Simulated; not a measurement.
# Bi: from pressures at one cell to lattice constants

Space group R-3m:H (No. 166). a = 4.546 Å, b = 4.546 Å, c = 11.862 Å, α = 90.00°, β = 90.00°, γ = 120.00°
| atom | site | symmetry | x | y | z |
| --- | --- | --- | --- | --- | --- |
| Bi | 6c | 3m | 0.0000 | 0.0000 | 0.2339 |

The runs use the primitive cell with vectors (2.273, 1.312, 3.954), (-2.273, 1.312, 3.954), (0.000, -2.625, 3.954) Å, to which the k mesh refers.

Symmetry: R-3m, No. 166, trigonal system. The conventional cell has a = 4.546 Å, b = 4.546 Å, c = 11.862 Å, α = 90.00°, β = 90.00°, γ = 120.00°. Bi (site symmetry 3m) has 6 Bi at 3.07 to 3.53 Å as nearest neighbours.

The structure is an experimental refinement, used without relaxation.

No spin–orbit coupling, which matters for the heavy atoms here.

All-electron LAPW, scalar-relativistic.

The runs use a Γ-centred 11×11×11 k mesh, Fermi–Dirac smearing of 0.03 eV, basis error target 0.25 meV/atom, no spin polarisation.

With PBE, a Birch–Murnaghan fit over five volumes gives V0 = 36.77 Å³/atom, B0 = 42.8 GPa and B0′ = 4.62. At the listed cell (35.38 Å³/atom) the functionals give these pressures:

| functional | P (GPa) |
| --- | --- |
| PBE | 1.79 |
| LDA | -1.83 |
| PBEsol | -0.62 |
| r²SCAN | 0.89 |

Question: Taking the stiffness at this cell, B = B0 + B0′P = 51.1 GPa, to hold for all functionals, estimate each one's zero-pressure volume for this shape.

Answer: Murnaghan's form from the cell, V0 = V (1 − B0′P/B)^(−1/B0′), gives LDA 34.23, PBEsol 34.97, r²SCAN 36.03 Å³/atom, against 36.77 for PBE; in length, LDA -2.4 %, PBEsol -1.7 %, r²SCAN -0.7 % from PBE. Each functional's own stiffness differs, by 20 to 30 % at times, and the shifts of volume are uncertain by as much.

Question: A second r²SCAN run at V/V(cell) = 1.04 gives -0.94 GPa. Use both r²SCAN points to improve its estimate.

Answer: The mean modulus over that step is −ΔP/Δln V = 47 GPa. A Murnaghan curve with the same B0′ through both points has B0 = 47 GPa and V0 = 36.03 Å³/atom, which confirms the first estimate of 36.03.

Run times: 13 timed runs behind this (inputs of 2 atoms) needed 51 s to 2 min of wall time each (median 63 s), on one thread of Intel Xeon Platinum 8375C (Ice Lake), where recorded. Some hosts were shared with other jobs. The program was a development build.
